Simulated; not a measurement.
# HfS2 (P-3m1): convergence with ecutrho ratio

Aim: find how far ecutrho ratio must go before the results for HfS2 settle, at PBE. This setting moves, with any that are tied to it; all else stays.

All numbers are computed with an electronic-structure code; they aren't measurements. Logs are shortened: lines on timing, memory, paths and dates and some standing lists are left out, and cuts for length are marked.

## (1) The crystal as given

The structure is trigonal, space group P-3m1 (No. 164). The conventional cell has a = 3.640 Å, b = 3.640 Å, c = 6.056 Å, α = 90.00°, β = 90.00°, γ = 120.00°. Hf (site symmetry -3m) has 6 S at 2.54 Å as nearest neighbours. Around S (site symmetry 3m) lie 3 Hf at 2.54 Å.

The cell is a database's computed one.

## (2) With ecutrho ratio 4

Contents of input.yaml:

```yaml
crystal:
  lattice:
    - [3.63966418, 0.0, 0.0]
    - [-1.81983209, 3.1520416411, 0.0]
    - [0.0, 0.0, 6.05556247]
  atoms:
    - { symbol: Hf, position: [0.0, 0.0, 0.0] }
    - { symbol: S, position: [0.3333333333, 0.6666666667, 0.23604795] }
    - { symbol: S, position: [0.6666666667, 0.3333333333, 0.76395205] }
hamiltonian:
  xc: pbe
  pseudopotentials: { kind: nc_fr, accuracy: standard }
magnetization:
  noncollinear: true
  spin_orbit: true
kpoints:
  mp_grid: { grid: [7, 7, 4] }
scf:
  occupations: { method: gaussian, width: 0.1 }
output:
  forces: true
  stress: true
  eigenvalues: true
basis:
  ecutrho_ratio: 4
```

Potentials or basis: PseudoDojo standard (PBE files).

Command:

```sh
> dft run input.yaml --threads 2 --pin off --max-ram 5632MiB --backend cpu --events-out ev --progress --plain --runs-dir out
```

Standard output:

```text
Warning: RAYON_NUM_THREADS=2 ignored (pool sized by the plan → 2); use --threads N
Engine: dft, aarch64-unknown-linux-gnu
Pseudopotentials: kind: nc_fr
Pseudopotential: Hf, nc_fr, valence charge 12, recommended cutoff 789.130201 eV (normal), Hf.nc_fr.paw (PseudoDojo's, or run here from an input of PseudoDojo's; its table is named by hamiltonian.pseudopotentials.accuracy)
Pseudopotential: S, nc_fr, valence charge 6, recommended cutoff 707.496042 eV (normal), S.nc_fr.paw (PseudoDojo's, or run here from an input of PseudoDojo's; its table is named by hamiltonian.pseudopotentials.accuracy)
Functional definition: PBE
  parameter kappa = 0.804
  parameter beta = 0.06672455060314922
  exchange = pbe_x(kappa = kappa, mu = beta*pi^2/3)
  correlation = pbe_c(beta = beta)
non-collinear run that drives no moment, with spin-orbit: no starting moment large enough to seed its density (crystal.atoms[].spin), no starting occupations that ask for one, no magnetisation constraint and no magnetic field, so the semilocal B_xc is pinned to zero
Crystal: 3 atoms, lattice volume = 69.472 Å³
Basis set: ecut = 789.130201 eV, 3489 PW (Γ), exchange–correlation on 72×72×120 points (8 copies of the dense FFT grid, shifted against one another)
Bands: 32, of which v1, the nominal top of the filled ones, is band 24 counted from 1 (23 counted from 0)
Symmetry: 12 space group operations + 12 with time reversal
Magnetic group: BNS 164.86 (UNI 1316), of the structure as read, at distance tolerance 4.1e-5 Å
k-points: 28 of 196
Projection manifold: j_resolved (fully-relativistic pseudo-atomic orbitals)
Non-local potential: Hf, projectors of the file, l = 0: 2, l = 1: 4, l = 2: 4, l = 3: 4
Non-local potential: S, projectors of the file, l = 0: 2, l = 1: 4, l = 2: 4
Initial density: superposition of atomic densities (chi_scale 0.1, normalization cell, long waves kept (reshape's long-wave potential 0.07 eV rms))
Initial wavefunctions: pseudopotential atomic-orbital guess
Functional: x = pbe(κ = 0.804, μ = 0.2195149727645171), c = pbe(β = 0.06672455060314922)
[... 19 lines left out ...]
Internal energy: -2143.741694 eV  (E = F + TS)
E sigma→0 (E₀):  -2143.741694 eV
Fermi energy:    7.349860 eV
--- Per-component energies (eV) ---
  E_band       = -224.125662
  E_kinetic    = 603.815865
  E_local      = -1577.993364  (includes V_loc(G=0)·N_el)
  E_nonlocal   = 155.088694
  E_hartree    = 504.717882
  E_xc         = -562.452976
  E_vxc        = -414.472595  (∫ρ·V_xc dr)
  E_ewald      = -1266.917795
  E_smearing   = -0.000000  (= −TS)
  E_closure    = -0.000000  (closes the sum)
  Σ components = -2143.741694   (vs F -2143.741694, Δ=0.00e0)
--- Forces (eV/Å), atoms counted from 1 ---
  atom   1  Hf     0.00000000    -0.00000000     0.00000000
  atom   2  S      0.00000000    -0.00000000     0.19190102
  atom   3  S      0.00000000     0.00000000    -0.19190102
  max |Σ_I F_I| component: 3.70e-17 eV/Å
--- Stress (GPa, compression-positive) ---
        1.455412       0.000000       0.000000
        0.000000       1.455412      -0.000000
        0.000000       0.000000       2.266458
  P = ⅓ Tr σ = 1.7258 GPa (17.258 kbar)
--- Band table (eV; the first three rows and the last of 28) ---
  k-point 0: bands = ["-55.0861", "-55.0861", "-29.3723", "-29.3723", "-21.6753", "-21.6753", "-21.5785", "-21.5785", "-6.2685", "-6.2685", "-4.6130", "-4.6130", "2.1857", "2.1857", "3.9530", "3.9530", "3.9877", "3.9877", "6.5458", "6.5458", "6.7067", "6.7067", "6.7489", "6.7489", "8.7318", "8.7318", "8.7758", "8.7758", "9.5008", "9.5008", "12.2506", "12.2506"]
  k-point 1: bands = ["-55.0861", "-55.0861", "-29.3723", "-29.3723", "-21.6754", "-21.6754", "-21.5785", "-21.5785", "-6.1956", "-6.1956", "-4.7445", "-4.7445", "2.5575", "2.5575", "3.9656", "3.9656", "4.0007", "4.0007", "5.9073", "5.9073", "6.5642", "6.5642", "6.7031", "6.7031", "8.7287", "8.7287", "8.7601", "8.7601", "9.6582", "9.6582", "12.4403", "12.4403"]
  k-point 2: bands = ["-55.0861", "-55.0861", "-29.3723", "-29.3723", "-21.6755", "-21.6755", "-21.5785", "-21.5785", "-6.1094", "-6.1094", "-4.8868", "-4.8868", "3.0798", "3.0798", "3.9784", "3.9784", "4.0139", "4.0139", "5.1199", "5.1199", "6.5175", "6.5175", "6.6580", "6.6580", "8.7189", "8.7189", "8.7444", "8.7444", "9.7356", "9.7356", "12.6041", "12.6041"]
  k-point 27: bands = ["-55.0792", "-55.0792", "-29.4093", "-29.4093", "-21.7538", "-21.7538", "-21.6867", "-21.6867", "-4.8237", "-4.8237", "-4.6939", "-4.6939", "2.6844", "2.6844", "3.0895", "3.0895", "3.6643", "3.6643", "4.5364", "4.5364", "4.9481", "4.9481", "5.2125", "5.2125", "9.3992", "9.3992", "9.8660", "9.8660", "10.6703", "10.6703", "12.4067", "12.4067"]
```

It took 12 s on 2 threads of Arm Neoverse V1, shared host; peak memory 0.6 GiB.

Results:

| Property | Result |
| --- | --- |
| Free energy | -2143.7417 eV |
| Pressure | 1.7 GPa |
| Largest force | 0.192 eV/Å |
| Band gap on the k mesh | 1.22 eV, indirect (least direct gap 1.94 eV) |

## (3) With ecutrho ratio 5

Changes to input.yaml since step 2:

```diff
@@ -24,2 +24,2 @@
 basis:
-  ecutrho_ratio: 4
+  ecutrho_ratio: 5
```

Potentials or basis: PseudoDojo standard (PBE files).

Command:

```sh
> dft run input.yaml --threads 2 --pin off --max-ram 5632MiB --backend cpu --events-out ev --progress --plain --runs-dir out
```

It took 12 s on 2 threads of Arm Neoverse V1, shared host; peak memory 0.63 GiB.

What came out:

| Quantity | Value |
| --- | --- |
| Free energy | -2143.7417 eV |
| Pressure | 1.7 GPa |
| Largest force | 0.192 eV/Å |
| Band gap on the k mesh | 1.22 eV, indirect (least direct gap 1.94 eV) |

## (4) With ecutrho ratio 6

Changes to input.yaml since step 3:

```diff
@@ -24,2 +24,2 @@
 basis:
-  ecutrho_ratio: 5
+  ecutrho_ratio: 6
```

Command:

```sh
> dft run input.yaml --threads 2 --pin off --max-ram 5632MiB --backend cpu --events-out ev --progress --plain --runs-dir out
```

Wall time 12 s (2 threads of Arm Neoverse V1, shared host); peak memory 0.7 GiB.

Results:

```yaml
Free_energy: -2143.7417 eV
Pressure: 1.7 GPa
Largest_force: 0.192 eV/Å
Band_gap_on_the_k_mesh: 1.22 eV, indirect (least direct gap 1.94 eV)
```

## (5) With ecutrho ratio 8

Changes to input.yaml since step 4:

```diff
@@ -24,2 +24,2 @@
 basis:
-  ecutrho_ratio: 6
+  ecutrho_ratio: 8
```

Command:

```sh
> dft run input.yaml --threads 2 --pin off --max-ram 5632MiB --backend cpu --events-out ev --progress --plain --runs-dir out
```

Wall time 13 s (2 threads of Arm Neoverse V1, shared host); peak memory 0.76 GiB.

The run converged. Its results:

* Free energy: -2143.7417 eV
* Pressure: 1.7 GPa
* Largest force: 0.192 eV/Å
* Band gap on the k mesh: 1.22 eV, indirect (least direct gap 1.94 eV)

## (6) With ecutrho ratio 10

Changes to input.yaml since step 5:

```diff
@@ -24,2 +24,2 @@
 basis:
-  ecutrho_ratio: 8
+  ecutrho_ratio: 10
```

Potentials or basis: PseudoDojo standard (PBE files).

Command:

```sh
> dft run input.yaml --threads 2 --pin off --max-ram 5632MiB --backend cpu --events-out ev --progress --plain --runs-dir out
```

It took 12 s on 2 threads of Arm Neoverse V1, shared host; peak memory 0.88 GiB.

Results (log left out):

```
Free energy            : -2143.7417 eV
Pressure               : 1.7 GPa
Largest force          : 0.192 eV/Å
Band gap on the k mesh : 1.22 eV, indirect (least direct gap 1.94 eV)
```

## (7) With ecutrho ratio 12

Changes to input.yaml since step 6:

```diff
@@ -24,2 +24,2 @@
 basis:
-  ecutrho_ratio: 10
+  ecutrho_ratio: 12
```

Command:

```sh
> dft run input.yaml --threads 2 --pin off --max-ram 5632MiB --backend cpu --events-out ev --progress --plain --runs-dir out
```

It took 13 s on 2 threads of Arm Neoverse V1, shared host; peak memory 1 GiB.

It converged, with:

* Free energy: -2143.7417 eV
* Pressure: 1.7 GPa
* Largest force: 0.192 eV/Å
* Band gap on the k mesh: 1.22 eV, indirect (least direct gap 1.94 eV)

## (8) Result

| ecutrho ratio | energy less the tightest run, at zero smearing (meV/atom) | SCF cycles | CPU time (s) | peak memory (GiB) |
| --- | --- | --- | --- | --- |
| 4 | 0.00 | 8 | 24 | 0.6 |
| 5 | 0.00 | 8 | 24 | 0.63 |
| 6 | 0.00 | 8 | 24 | 0.7 |
| 8 | 0.00 | 8 | 25 | 0.76 |
| 10 | 0.00 | 8 | 25 | 0.88 |
| 12 | 0.00 | 8 | 25 | 1 |

Against the tightest run, the energy stays within 1 meV/atom from 4 on. The tightest run that finished is the yardstick and may itself not be fully converged.

Caveats: odd divisions of the mesh miss points on the zone boundary, where band edges often lie, so the gap on the mesh can be too wide; this functional lacks dispersion, which binds the layers, so the pressure and a relaxed spacing across them are unreliable.
